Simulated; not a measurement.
# One relaxed cell of Cs₂ZrF₆ at several levels

A database entry relaxed whole under r2SCAN at zero pressure (P-3m1, No. 164):

```
Cs Zr F
1.0
     6.40343    0.00000    0.00000
    -3.20172    5.54554    0.00000
     0.00000    0.00000    4.97426
Cs Zr F
2 1 6
Direct
  0.33333 0.66667 0.69756
  0.66667 0.33333 0.30244
  0.00000 0.00000 0.00000
  0.15209 0.84791 0.22303
  0.15209 0.30417 0.22303
  0.69583 0.84791 0.22303
  0.84791 0.15209 0.77697
  0.30417 0.15209 0.77697
  0.84791 0.69583 0.77697
```

Its volume is 19.63 Å³ an atom, -0.9 % against the entry's 19.81, which is old or was flagged in a check.

Single points on this cell with plane-wave PAW DFT (r2SCAN 500 eV, hybrids 420 eV; fermi-dirac occupations of width 0.020 eV; no moments): r2SCAN on a 6×6×6 Γ-centred mesh; r2SCAN with spin-orbit coupling on a 6×6×2 Γ-centred mesh; HSE06 on a 6×6×2 Γ-centred mesh; PBE0 on a 6×6×2 Γ-centred mesh.

How do gap, pressure and charges move from level to level?

The runs give:

```tsv
level	gap (eV), or kind	pressure (GPa)	Bader charge of Cs (e)	Bader charge of Zr (e)	Bader charge of F (e)
r2SCAN	7.70	0.0	+0.94	+2.85	-0.79
r2SCAN with spin-orbit coupling	7.66	0.0	+0.94	+2.85	-0.79
HSE06	its mesh misses the band edges	0.4	+0.94	+2.91	-0.80
PBE0	its mesh misses the band edges	0.3	+0.94	+2.91	-0.80
```

Under r2SCAN the gap is 7.70 eV, over mesh and band path. Spin-orbit coupling moves the r2SCAN gap by -0.04 eV. The charge on Zr goes from +2.85 to +2.91 e under HSE06.

Caveats: the relaxation kept the start's symmetry; hybrid pressures are good to a few tenths of a GPa; pressure is positive in compression.

Cost: 5 timed runs behind this (inputs of 9 atoms) needed 27 s to 3.1 min of wall time each (median 69 s), on 4 threads of Intel Xeon 6975P-C (Granite Rapids). Launch command: `dft run input.yaml --threads 4 --pin off --max-ram 10240MiB --backend cpu --events-out ev --progress --plain --runs-dir out`. The hosts were shared, and the program was a development build.
